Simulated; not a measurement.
RhO$_{2}$: single run

The command:

```bash
dft run input.yaml --threads 1 --pin off --max-ram 2560MiB --backend cpu --events-out ev --progress --plain --runs-dir out
```

Input:

```yaml
crystal:
  lattice:
    - [4.465712, 0.0, 0.0]
    - [0.0, 4.465712, 0.0]
    - [0.0, 0.0, 3.07397]
  atoms:
    - { symbol: O, position: [0.307, 0.307, 0.0] }
    - { symbol: O, position: [0.193, 0.807, 0.5] }
    - { symbol: O, position: [0.693, 0.693, 0.0] }
    - { symbol: O, position: [0.807, 0.193, 0.5] }
    - { symbol: Rh, position: [0.0, 0.0, 0.0] }
    - { symbol: Rh, position: [0.5, 0.5, 0.5] }
  symmetry: { tolerance: 0.0003 }
kpoints:
  mp_grid: { grid: [4, 4, 6], shift: [0, 0, 0] }
magnetization:
  spin_polarized: false
scf:
  occupations: { method: fermi_dirac }
  max_iter: 60
hamiltonian:
  pseudopotentials: { kind: paw }
  xc: pbe
basis:
  ecutwfc: 420
output:
  forces: true
  stress: true
  eigenvalues: true
ecutwfc: 400
```

Origin of the cell: a database entry, scaled a little.

Output:

```
Error: YAML parse error: error: line 30 column 1: unknown field `ecutwfc`, expected one of crystal, accuracy, basis, kpoints, hamiltonian, magnetization, projection, total_charge, correlation, batch, efield, external_charges, scf, relax, neb, saddle, md, ramp, phonons, dielectric, real_time, elastic, magnetic_configurations, gw, evaluate, workflow, output, checkpoint, execution
  --> <input>:30:1
   |
28 |   stress: true
29 |   eigenvalues: true
30 | ecutwfc: 400
   | ^ unknown field `ecutwfc`, expected one of crystal, accuracy, basis, kpoints, hamiltonian, magnetization, projection, total_charge, correlation, batch, efield, external_charges, scf, relax, neb, saddle, md, ramp, phonons, dielectric, real_time, elastic, magnetic_configurations, gw, evaluate, workflow, output, checkpoint, execution
```

**Question.** What went wrong?

**Answer.** It holds a keyword of another program: `ecutwfc` typed as 400. The input was rejected before any iteration.

The run behind this (6 atoms in its input) lasted 0.02 s of wall time on one thread of AMD EPYC 9R45 (Zen 5). The host was shared, and the program was a development build.
